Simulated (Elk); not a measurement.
# YbN: a sweep of the radial basis

How much do the results for YbN depend on the radial basis?

Program: Elk 11.2.3 with local patches. Level of theory: DFT, PBE, all-electron APW+lo, Dirac cores, scalar-relativistic bands. These are calculated values, not measurements.

**1. The starting structure**

Symmetry: Fm-3m, No. 225, cubic system. Conventional cell: a = 4.785 Å, b = 4.785 Å, c = 4.785 Å, α = 90.00°, β = 90.00°, γ = 90.00°. Yb (site symmetry m-3m) has 6 N at 2.39 Å as nearest neighbours. N (site symmetry m-3m) is surrounded by 6 Yb at 2.39 Å.

As a file:

```
CELL_PARAMETERS angstrom
0.00000 2.39260 2.39260
2.39260 0.00000 2.39260
2.39260 2.39260 0.00000
ATOMIC_POSITIONS crystal
Yb 0.00000 0.00000 0.00000
N 0.50000 0.50000 0.50000
```

The cell comes from a crystallographic database entry that wasn't checked; take it as a given geometry, which may be far from equilibrium.

Atoms are numbered in the order of the input: Yb1, N2.

**2. With conduction local orbitals added**

Input file elk.in:

```
tasks
  0
  110
  115

xctype
  20

rgkmax
  8.0

gmaxvr
  16.0

lmaxapw
  10

lmaxo
  8

lmaxi
  3

nrmtscf
  2.0

nempty
  8

epspot
  1e-06

epsengy
  1e-05

maxscl
  120

hmaxvr
  6.0

swidth
  0.002

tforce
  .true.

lorbcnd
  .true.

sppath
  './'

avec
  0.00000000000 4.52135872578 4.52135872578
  4.52135872578 0.00000000000 4.52135872578
  4.52135872578 4.52135872578 0.00000000000

atoms
  2
  'Yb.in'
  1
  0.000000000000 0.000000000000 0.000000000000   0.000 0.000 0.000
  'N.in'
  1
  0.500000000000 0.500000000000 0.500000000000   0.000 0.000 0.000

ngridk
  12 12 12
```

**3. With nxlo = 1**

Edit elk.in of step 2 so:

```diff
@@ -44,6 +44,6 @@
 
+nxlo
+  1
+
 tforce
-  .true.
-
-lorbcnd
   .true.
```

**4. With nxlo = 2 with conduction local orbitals**

Edit elk.in of step 3 so:

```diff
@@ -45,5 +45,8 @@
 nxlo
-  1
+  2
 
 tforce
+  .true.
+
+lorbcnd
   .true.
```

**5. With linearisation energies follow the Fermi level**

Edit elk.in of step 4 so:

```diff
@@ -44,5 +44,2 @@
 
-nxlo
-  2
-
 tforce
@@ -50,3 +47,3 @@
 
-lorbcnd
+autolinengy
   .true.
```

**6. With nxoapwlo = 1 (LAPW in place of APW)**

Edit elk.in of step 5 so:

```diff
@@ -44,6 +44,6 @@
 
+nxoapwlo
+  1
+
 tforce
-  .true.
-
-autolinengy
   .true.
```

(Steps that only read results are left out.)

**Question.** What will these runs give? Wanted: largest change of energy from «conduction local orbitals added».

**Answer**, as computed:

| quantity | value |
| --- | --- |
| largest change of energy from «conduction local orbitals added» (total energy) | 9.1 meV/atom (nxoapwlo = 1 (LAPW in place of APW)) |

In words: Across the runs the energy spans 12.7 meV/atom. No U acts on the open f shell, so these are results of the method and may differ from the real material's. Spin-orbit coupling is left out, though the cell holds Yb; in elements this heavy it can shift bands and gaps by tenths of an eV.

Time and hardware: 5 timed runs behind this (inputs of 2 atoms) took 2.5 to 3.9 min of wall time each (median 3.1 min), on one thread (processor not recorded).
